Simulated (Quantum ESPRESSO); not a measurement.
# TlBiSe2 under changes of volume

One of the cells (30.717 Å³/atom); the others are scaled copies at fixed shape and fractional positions:

```
Bi Tl Se
1.0
     2.15534    1.24439    7.63521
    -2.15534    1.24439    7.63521
     0.00000   -2.48878    7.63521
Bi Tl Se
1 1 2
Direct
  0.00000 0.00000 0.00000
  0.50000 0.50000 0.50000
  0.26120 0.26120 0.26120
  0.73880 0.73880 0.73880
```

The cell comes from a database or a generator and needn't be the stable form of this composition.

- Program: Quantum ESPRESSO 7.5
- Functional: PBEsol
- Potentials or basis: PseudoDojo 0.4.1 SR PBEsol standard
- Cutoff: 1170 eV
- Density cutoff: 4680 eV
- k mesh: 4 × 4 × 4
- Occupations: fermi-dirac, width 0.05 eV
- Spin: no spin polarisation

```csv
volume (Å³/atom),energy over the lowest point (meV/atom),pressure (GPa),largest force (eV/Å)
28.308,3.01,1.4,0.399
28.911,0.00,0.2,0.284
30.115,5.71,-1.7,0.082
30.717,13.62,-2.5,0.007
31.320,?,?,?
31.922,37.82,-3.9,0.167
```

Question: What does the run at 31.320 Å³/atom give?

Answer: Energy over the lowest point 24.42 meV/atom; pressure -3.2 GPa; largest force 0.090 eV/Å.

Worked out: A Birch-Murnaghan fit of order 3 (a polynomial in V^(-2/3)) to the other rows has its minimum at 29.05 Å³/atom with B0 = V·E''(V) = 51 GPa and B' = 4.4 at fixed shape and positions, which overstates the stiffness. It gives 24.43 meV/atom at 31.320 Å³/atom, against the run's 24.42, and -dE/dV = -3.2 GPa, against -3.2.

Energies are extrapolated to zero smearing.

Caveats: all runs use coarse meshes.

Cost: 6 timed runs behind this (PBEsol single point; inputs of 4 atoms) took 3.1 to 5.7 min of wall time each (median 4.5 min), on one thread of Intel Xeon Platinum 8375C (Ice Lake). Launch command: `OMP_NUM_THREADS=1 pw.x -in pw.in > pw.out`. The hosts were shared with other jobs, which can slow a run.
